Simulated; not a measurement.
Compressing CaZn2Sb2

Method: DFT PBEsol, scalar-relativistic, plane waves, PAW. (420 eV cutoff, 12×12×6 k-mesh, Gaussian smearing of 0.10 eV, no spin polarisation)

The relaxed crystal:

```
CELL_PARAMETERS angstrom
4.41096 0.00000 0.00000
-2.20548 3.82000 0.00000
0.00000 0.00000 7.34302
ATOMIC_POSITIONS crystal
Ca 0.00000 0.00000 0.00000
Zn 0.33333 0.66667 0.63240
Zn 0.66667 0.33333 0.36760
Sb 0.33333 0.66667 0.25656
Sb 0.66667 0.33333 0.74344
```

Cell and atoms are relaxed at each pressure within the symmetry of the start, at zero temperature, so transitions that lower the symmetry aren't seen. The k-mesh given is that at zero pressure and may differ at others. a, b and c are the lengths of the cell vectors above.

```tsv
P (GPa)	V (Å³/atom)	V/V0	a (Å)	b (Å)	c (Å)
-3	26.55	1.073	4.500	4.500	7.568
0	24.75	1.000	4.411	4.411	7.343
3	23.44	0.947	4.342	4.342	7.179
8	21.86	0.883	4.257	4.257	6.966
15	20.31	0.821	4.170	4.170	6.744
30	18.15	0.733	4.037	4.037	6.429
60	15.70	0.635	3.861	3.861	6.082
```

(1) What bulk modulus and pressure derivative fit these points?

(2) Which cell vector or vectors give way most up to 60 GPa?

Results:

(1) A third-order Birch–Murnaghan fit gives B0 = 50 GPa and B0' = 4.2.

(2) c: the changes are a -12.5 %, b -12.5 %, c -17.2 %.

Run times: 7 of the runs behind this (inputs of 5 atoms) took 77 s to 2.8 min of wall time each (median 2.6 min), on 1 to 2 threads of AMD EPYC 7R32 (Zen 2) or Arm Neoverse V1. For example: PBEsol cell relaxation, 77 s on 2 threads. The hosts were shared, so the times are rough. The program was a development build.
